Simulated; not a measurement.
# NbRu (P4/mmm): convergence with k mesh

Aim: find how far k mesh must go before the results for NbRu settle, at LDA. This setting moves, with any that are tied to it; all else stays.

All numbers are computed with an electronic-structure code; they aren't measurements. Logs are shortened: lines on timing, memory, paths and dates and some standing lists are left out, and cuts for length are marked.

## 1. Starting point

The structure is tetragonal, space group P4/mmm (No. 123). Conventional cell: a = 3.000 Å, b = 3.000 Å, c = 3.380 Å, α = 90.00°, β = 90.00°, γ = 90.00°. Ru (site symmetry 4/mmm) is surrounded by 8 Nb at 2.71 Å and 4 Ru at 3.00 Å. Nb (site symmetry 4/mmm) has 8 Ru at 2.71 Å and 4 Nb at 3.00 Å as nearest neighbours.

## 2. With k mesh 3 × 3 × 3

Input file input.yaml:

```yaml
crystal:
  lattice:
    - [3.0, 0.0, 0.0]
    - [0.0, 3.0, 0.0]
    - [0.0, 0.0, 3.38]
  atoms:
    - { symbol: Ru, position: [0.5, 0.5, 0.5] }
    - { symbol: Nb, position: [0.0, 0.0, 0.0] }
hamiltonian:
  xc: lda
  pseudopotentials: { kind: paw_fr }
magnetization:
  noncollinear: true
  spin_orbit: true
kpoints:
  mp_grid: { grid: [3, 3, 3] }
scf:
  occupations: { method: fermi_dirac, width: 0.05 }
output:
  forces: true
  stress: true
  eigenvalues: true
```

Potentials or basis: built-in PAW.

The run is started by

```console
$ dft run input.yaml --threads 2 --pin off --max-ram 5632MiB --backend cpu --events-out ev --progress --plain --runs-dir out
```

What it wrote:

```text
Warning: RAYON_NUM_THREADS=2 ignored (pool sized by the plan → 2); use --threads N
Engine: dft, x86_64-unknown-linux-gnu
Pseudopotentials: kind: paw_fr
Pseudopotential: Ru, paw_fr, valence charge 16, recommended cutoff 420 eV (normal), Ru.paw#standard-fr
Pseudopotential: Nb, paw_fr, valence charge 13, recommended cutoff 420 eV (normal), Nb.paw#standard-fr
Functional definition: SPW92
  exchange = slater_x
  correlation = pw_c
non-collinear run that drives no moment, with spin-orbit: no starting moment large enough to seed its density (crystal.atoms[].spin), no starting occupations that ask for one, no magnetisation constraint and no magnetic field, so the semilocal B_xc is pinned to zero
Crystal: 2 atoms, lattice volume = 30.420 Å³
Basis set: ecut = 420 eV, 595 PW (Γ)
Bands: 38, of which v1, the nominal top of the filled ones, is band 29 counted from 1 (28 counted from 0)
Symmetry: 16 space group operations + 16 with time reversal
Magnetic group: BNS 123.340 (UNI 1000), of the structure as read, at distance tolerance 3.1e-5 Å
k-points: 6 of 27
Projection manifold: j_resolved (fully-relativistic pseudo-atomic orbitals)
Non-local potential: Ru, projectors of the file, l = 0: 3, l = 1: 4, l = 2: 4, l = 3: 2
Non-local potential: Nb, projectors of the file, l = 0: 3, l = 1: 4, l = 2: 4, l = 3: 2
PAW form: soft (Blöchl's): semilocal exchange-correlation on the pseudo side does not see the compensation charge
PAW frozen core: Ru, regenerated for the run's functional, and the local potential with it (the file was generated under x = pbe(κ = 0.804, μ = 0.2195149727645171), c = pbe(β = 0.06672455060314922))
PAW frozen core: Nb, regenerated for the run's functional, and the local potential with it (the file was generated under x = pbe(κ = 0.804, μ = 0.2195149727645171), c = pbe(β = 0.06672455060314922))
PAW one-centre angular grid: Ru, 590 points (default); XC on 64 Gauss nodes
PAW one-centre angular grid: Nb, 590 points (default); XC on 64 Gauss nodes
Initial density: superposition of atomic densities (chi_scale 0.1, normalization cell, long waves kept (reshape's long-wave potential 0.00 eV rms))
Initial wavefunctions: pseudopotential atomic-orbital guess
Functional: x = slater, c = lda
SCF iter   1: F=—  HF=-10206.095392 eV  |F-HF|=—  |Δ(HF+E_count)|=         —  Δρ=1.82e-1  dr2=1.31e1  dr2_m=0.00e0 (ungated)  ethr=3.10e-3  |M|=0.00e0 ∫|m|=0.00e0 μB  |m|>n=0.0e0 m-floor=0.0e0 τ_xc=0.0e0  β_m=0.30  ⟨swp⟩=7.8  Hψ=512  notcnv=0
preconditioner: auto → none  [insulator: Δε(μ)=0.223 eV  Ē_g=5.593 eV  σ=0.050 eV  W_gap=0.61  n_scr=6 (ndim 8)  ℏωp=24.3 eV  f_vac=0.000  D(μ)=2.80/eV (n_scr^D=28)  ε∞_Penn≈19.8]
SCF iter   2: F=—  HF=-10206.321177 eV  |F-HF|=—  |Δ(HF+E_count)|=   2.26e-1  Δρ=1.68e-1  dr2=1.64e1  dr2_m=0.00e0 (ungated)  ethr=3.10e-3  |M|=0.00e0 ∫|m|=0.00e0 μB  |m|>n=0.0e0 m-floor=0.0e0 τ_xc=0.0e0  β_m=0.23  ⟨swp⟩=3.8  Hψ=291  notcnv=0  defer=10
SCF iter   3: F=—  HF=-10204.083984 eV  |F-HF|=—  |Δ(HF+E_count)|=    2.24e0  Δρ=5.65e-2  dr2=7.28e-1  dr2_m=0.00e0 (ungated)  ethr=3.10e-3  |M|=0.00e0 ∫|m|=0.00e0 μB  |m|>n=0.0e0 m-floor=0.0e0 τ_xc=0.0e0  β_m=0.46  ⟨swp⟩=3.0  Hψ=244  notcnv=0  defer=14
SCF iter   4: F=—  HF=-10203.942341 eV  |F-HF|=—  |Δ(HF+E_count)|=   1.42e-1  Δρ=3.65e-2  dr2=7.19e-1  dr2_m=0.00e0 (ungated)  ethr=2.51e-3  |M|=0.00e0 ∫|m|=0.00e0 μB  |m|>n=0.0e0 m-floor=0.0e0 τ_xc=0.0e0  β_m=0.41  ⟨swp⟩=3.3  Hψ=229  notcnv=0  defer=12
SCF iter   5: F=—  HF=-10203.809466 eV  |F-HF|=—  |Δ(HF+E_count)|=   1.33e-1  Δρ=8.99e-3  dr2=1.56e-2  dr2_m=0.00e0 (ungated)  ethr=2.48e-3  |M|=0.00e0 ∫|m|=0.00e0 μB  |m|>n=0.0e0 m-floor=0.0e0 τ_xc=0.0e0  β_m=0.61  ⟨swp⟩=2.2  Hψ=155  notcnv=0  defer=12
SCF iter   6: F=—  HF=-10203.804705 eV  |F-HF|=—  |Δ(HF+E_count)|=   4.76e-3  Δρ=2.37e-3  dr2=3.13e-3  dr2_m=0.00e0 (ungated)  ethr=5.38e-5  |M|=0.00e0 ∫|m|=0.00e0 μB  |m|>n=0.0e0 m-floor=0.0e0 τ_xc=0.0e0  β_m=0.58  ⟨swp⟩=2.7  Hψ=227  notcnv=0  defer=10
SCF iter   7: F=—  HF=-10203.804307 eV  |F-HF|=—  |Δ(HF+E_count)|=   3.99e-4  Δρ=3.49e-4  dr2=1.92e-5  dr2_m=0.00e0 (ungated)  ethr=1.08e-5  |M|=0.00e0 ∫|m|=0.00e0 μB  |m|>n=0.0e0 m-floor=0.0e0 τ_xc=0.0e0  β_m=0.71  ⟨swp⟩=1.7  Hψ=118  notcnv=0  defer=10
SCF iter   8: F=—  HF=-10203.804296 eV  |F-HF|=—  |Δ(HF+E_count)|=   1.09e-5  Δρ=1.03e-4  dr2=4.45e-6  dr2_m=0.00e0 (ungated)  ethr=6.63e-8  |M|=0.00e0 ∫|m|=0.00e0 μB  |m|>n=0.0e0 m-floor=0.0e0 τ_xc=0.0e0  β_m=0.80  ⟨swp⟩=2.0  Hψ=179  notcnv=0  defer=10
SCF iter   9: F=-10203.804295 eV  HF=-10203.804295 eV  |F-HF|=5.29e-8  |Δ(HF+E_count)|=   7.12e-7  Δρ=2.05e-5  dr2=7.25e-8  dr2_m=0.00e0 (ungated)  ethr=3.45e-10  |M|=0.00e0 ∫|m|=0.00e0 μB  |m|>n=0.0e0 m-floor=0.0e0 τ_xc=0.0e0  ⟨swp⟩=6.3  Hψ=502  notcnv=0
SCF 1 converged in 9 iterations: F = -10203.804295 eV  dr2 = 7.25e-8
SCF converged after 9 iterations
Magnetization: |M| = 0.0000 μB,  M = (+0.0000, +0.0000, +0.0000) μB
Absolute magnetization: 0.0000 μB (∫|m|)
  site 0: m = (+0.0000, +0.0000, +0.0000) μB, |m| = 0.0000 μB  (R = 1.12 Å)
  site 1: m = (+0.0000, +0.0000, +0.0000) μB, |m| = 0.0000 μB  (R = 1.12 Å)
Free energy (F): -10203.804295 eV
Harris-Foulkes:  -10203.804295 eV  (|F-HF|=5.29e-8)
Internal energy: -10203.772094 eV  (E = F + TS)
E sigma→0 (E₀):  -10203.788194 eV
Entropy (-TS):   -0.032201 eV (-16.101 meV/atom)
Fermi energy:    21.332532 eV
--- Per-component energies (eV) ---
  E_band       = -122.074839
  E_kinetic    = 912.466757
  E_local      = -2012.866447  (includes V_loc(G=0)·N_el)
  E_nonlocal   = 471.103466
  E_hartree    = 648.342826
  E_xc         = -365.374750
  E_vxc        = -453.357410  (∫ρ·V_xc dr)
  E_paw        = -6308.544282  (= ΣΔE_a)
  E_vpaw       = -336.113042  (= ΣTr[D̂ρ^β])
  E_aug_tail   = -0.000223  (compensation charges beyond the density's cutoff)
  E_ewald      = -3549.901119
  E_core_change = 1.001678  (= ΣΔE_core)
  E_smearing   = -0.032201  (= −TS)
  E_closure    = 0.000000  (closes the sum)
  Σ components = -10203.804295   (vs F -10203.804295, Δ=0.00e0)
--- Forces (eV/Å), atoms counted from 1 ---
  atom   1  Ru     0.00000000    -0.00000000     0.00000000
  atom   2  Nb    -0.00000000    -0.00000000     0.00000000
  max |Σ_I F_I| component: 2.25e-29 eV/Å
--- Stress (GPa, compression-positive) ---
        7.516166       0.000000       0.000000
        0.000000       7.516166       0.000000
        0.000000       0.000000     -14.407567
  P = ⅓ Tr σ = 0.2083 GPa (2.083 kbar)
--- Band table (eV; the first three rows and the last of 6) ---
  k-point 0: bands = ["-51.3335", "-51.3335", "-33.8233", "-33.8233", "-23.7423", "-23.7423", "-20.3825", "-20.3825", "-20.1876", "-20.1876", "-11.2105", "-11.2105", "-9.0770", "-9.0770", "-8.9860", "-8.9860", "13.8908", "13.8908", "15.4157", "15.4157", "15.7489", "15.7489", "18.9204", "18.9204", "19.0318", "19.0318", "20.0908", "20.0908", "21.6144", "21.6144", "23.0401", "23.0401", "25.1258", "25.1258", "25.3331", "25.3331", "25.4945", "25.4945"]
  k-point 1: bands = ["-51.3308", "-51.3308", "-33.8203", "-33.8203", "-23.7438", "-23.7438", "-20.3922", "-20.3922", "-20.1789", "-20.1789", "-11.2767", "-11.2767", "-9.2156", "-9.2156", "-8.9986", "-8.9986", "15.7414", "15.7414", "16.6594", "16.6594", "16.7467", "16.7467", "19.3417", "19.3417", "19.4678", "19.4678", "19.6999", "19.6999", "20.6190", "20.6190", "22.2757", "22.2757", "22.6888", "22.6888", "22.8420", "22.8420", "24.2174", "24.2174"]
  k-point 2: bands = ["-51.3218", "-51.3218", "-33.7821", "-33.7821", "-23.7658", "-23.7658", "-20.4033", "-20.4033", "-20.2332", "-20.2332", "-11.3654", "-11.3654", "-9.3504", "-9.3504", "-9.0303", "-9.0303", "16.1506", "16.1506", "16.7653", "16.7653", "17.4021", "17.4021", "18.7578", "18.7578", "19.6552", "19.6552", "19.8420", "19.8420", "20.4133", "20.4133", "21.3306", "21.3306", "22.2426", "22.2426", "23.4523", "23.4523", "23.9426", "23.9426"]
  k-point 5: bands = ["-51.3083", "-51.3083", "-33.7225", "-33.7225", "-23.8093", "-23.8093", "-20.4361", "-20.4361", "-20.3256", "-20.3256", "-11.4767", "-11.4767", "-9.4399", "-9.4399", "-9.2877", "-9.2877", "17.0653", "17.0653", "17.6301", "17.6301", "17.7427", "17.7427", "18.2671", "18.2671", "18.5604", "18.5604", "18.8889", "18.8889", "21.6342", "21.6342", "22.5464", "22.5464", "23.6350", "23.6350", "23.9759", "23.9759", "27.0967", "27.0967"]
```

Wall time 2.7 s (2 threads of Intel Xeon at 2.50GHz (Skylake/Cascade Lake), shared host); peak memory 0.38 GiB.

Results:

```
Free energy            : -10203.8043 eV
Pressure               : 0.2 GPa
Band gap on the k mesh : none (metal or under the smearing width)
```

## 3. With k mesh 4 × 4 × 4

input.yaml: that of step 2 with these lines changed.

```diff
@@ -15,3 +15,3 @@
 kpoints:
-  mp_grid: { grid: [3, 3, 3] }
+  mp_grid: { grid: [4, 4, 4] }
 scf:
```

Potentials or basis: built-in PAW.

The run is started by

```console
$ dft run input.yaml --threads 2 --pin off --max-ram 5632MiB --backend cpu --events-out ev --progress --plain --runs-dir out
```

It took 4.5 s on 2 threads of Intel Xeon at 2.50GHz (Skylake/Cascade Lake), shared host; peak memory 0.42 GiB.

Results:

```
Free energy            : -10203.7698 eV
Pressure               : -0.7 GPa
Band gap on the k mesh : none (metal or under the smearing width)
```

## 4. With k mesh 5 × 5 × 5

input.yaml: that of step 3 with these lines changed.

```diff
@@ -15,3 +15,3 @@
 kpoints:
-  mp_grid: { grid: [4, 4, 4] }
+  mp_grid: { grid: [5, 5, 5] }
 scf:
```

The run is started by

```console
$ dft run input.yaml --threads 2 --pin off --max-ram 5632MiB --backend cpu --events-out ev --progress --plain --runs-dir out
```

It took 4.3 s on 2 threads of Intel Xeon at 2.50GHz (Skylake/Cascade Lake), shared host; peak memory 0.42 GiB.

What came out:

```yaml
Free_energy: -10203.7407 eV
Pressure: -0.3 GPa
Band_gap_on_the_k_mesh: none (metal or under the smearing width)
```

## 5. With k mesh 6 × 6 × 6

input.yaml: that of step 4 with these lines changed.

```diff
@@ -15,3 +15,3 @@
 kpoints:
-  mp_grid: { grid: [5, 5, 5] }
+  mp_grid: { grid: [6, 6, 6] }
 scf:
```

The run is started by

```console
$ dft run input.yaml --threads 2 --pin off --max-ram 5632MiB --backend cpu --events-out ev --progress --plain --runs-dir out
```

Wall time 7.3 s (2 threads of Intel Xeon at 2.50GHz (Skylake/Cascade Lake), shared host); peak memory 0.47 GiB.

What came out:

```
Free energy            : -10203.7126 eV
Pressure               : -0.4 GPa
Band gap on the k mesh : none (metal or under the smearing width)
```

## 6. With k mesh 8 × 8 × 7

input.yaml: that of step 5 with these lines changed.

```diff
@@ -15,3 +15,3 @@
 kpoints:
-  mp_grid: { grid: [6, 6, 6] }
+  mp_grid: { grid: [8, 8, 7] }
 scf:
```

Potentials or basis: built-in PAW.

The run is started by

```console
$ dft run input.yaml --threads 2 --pin off --max-ram 5632MiB --backend cpu --events-out ev --progress --plain --runs-dir out
```

Run time: 11 s. Hardware: 2 threads of Intel Xeon at 2.50GHz (Skylake/Cascade Lake), shared host; peak memory 0.49 GiB.

Results (log left out):

```yaml
Free_energy: -10203.7284 eV
Pressure: -0.7 GPa
Band_gap_on_the_k_mesh: none (metal or under the smearing width)
```

## 7. With k mesh 10 × 10 × 9

input.yaml: that of step 6 with these lines changed.

```diff
@@ -15,3 +15,3 @@
 kpoints:
-  mp_grid: { grid: [8, 8, 7] }
+  mp_grid: { grid: [10, 10, 9] }
 scf:
```

The run is started by

```console
$ dft run input.yaml --threads 2 --pin off --max-ram 5632MiB --backend cpu --events-out ev --progress --plain --runs-dir out
```

Run time: 19 s. Hardware: 2 threads of Intel Xeon at 2.50GHz (Skylake/Cascade Lake), shared host; peak memory 0.55 GiB.

It converged, with:

| Quantity | Value |
| --- | --- |
| Free energy | -10203.7281 eV |
| Pressure | -0.5 GPa |
| Band gap on the k mesh | none (metal or under the smearing width) |

## 8. With k mesh 12 × 12 × 11

input.yaml: that of step 7 with these lines changed.

```diff
@@ -15,3 +15,3 @@
 kpoints:
-  mp_grid: { grid: [10, 10, 9] }
+  mp_grid: { grid: [12, 12, 11] }
 scf:
```

The run is started by

```console
$ dft run input.yaml --threads 2 --pin off --max-ram 5632MiB --backend cpu --events-out ev --progress --plain --runs-dir out
```

Run time: 29 s. Hardware: 2 threads of Intel Xeon at 2.50GHz (Skylake/Cascade Lake), shared host; peak memory 0.64 GiB.

The run converged. Its results:

```
Free energy            : -10203.7160 eV
Pressure               : -0.3 GPa
Band gap on the k mesh : none (metal or under the smearing width)
```

## 9. With k mesh 14 × 14 × 13

input.yaml: that of step 8 with these lines changed.

```diff
@@ -15,3 +15,3 @@
 kpoints:
-  mp_grid: { grid: [12, 12, 11] }
+  mp_grid: { grid: [14, 14, 13] }
 scf:
```

Potentials or basis: built-in PAW.

The run is started by

```console
$ dft run input.yaml --threads 2 --pin off --max-ram 5632MiB --backend cpu --events-out ev --progress --plain --runs-dir out
```

Wall time 39 s (2 threads of Intel Xeon at 2.50GHz (Skylake/Cascade Lake), shared host); peak memory 0.75 GiB.

The run converged. Its results:

```yaml
Free_energy: -10203.7158 eV
Pressure: -0.3 GPa
Band_gap_on_the_k_mesh: none (metal or under the smearing width)
```

## 10. The series at a glance

| k mesh | energy less the tightest run, at zero smearing (meV/atom) | pressure (GPa) | SCF cycles | CPU time (s) | peak memory (GiB) |
| --- | --- | --- | --- | --- | --- |
| 3 × 3 × 3 | -41.36 | 0.21 | 9 | 4.5 | 0.38 |
| 4 × 4 × 4 | -27.16 | -0.67 | 9 | 7.9 | 0.42 |
| 5 × 5 × 5 | -12.29 | -0.27 | 9 | 7.7 | 0.42 |
| 6 × 6 × 6 | 1.93 | -0.35 | 9 | 14 | 0.47 |
| 8 × 8 × 7 | -7.45 | -0.70 | 9 | 20 | 0.49 |
| 10 × 10 × 9 | -7.70 | -0.45 | 9 | 34 | 0.55 |
| 12 × 12 × 11 | -0.52 | -0.34 | 9 | 54 | 0.64 |
| 14 × 14 × 13 | 0.00 | -0.34 | 9 | 76 | 0.75 |

Against the tightest run, the energy stays within 1 meV/atom from 12 × 12 × 11 on; the pressure stays within 0.1 GPa from 12 × 12 × 11 on. Meshes of other sizes hit other points, so gaps and Fermi surfaces needn't settle smoothly. The tightest run that finished is the yardstick and may itself not be fully converged.

Caveats: the PAW data sets come from PBE, with cores solved anew for the run's functional, which leaves a small shift of forces and pressure.
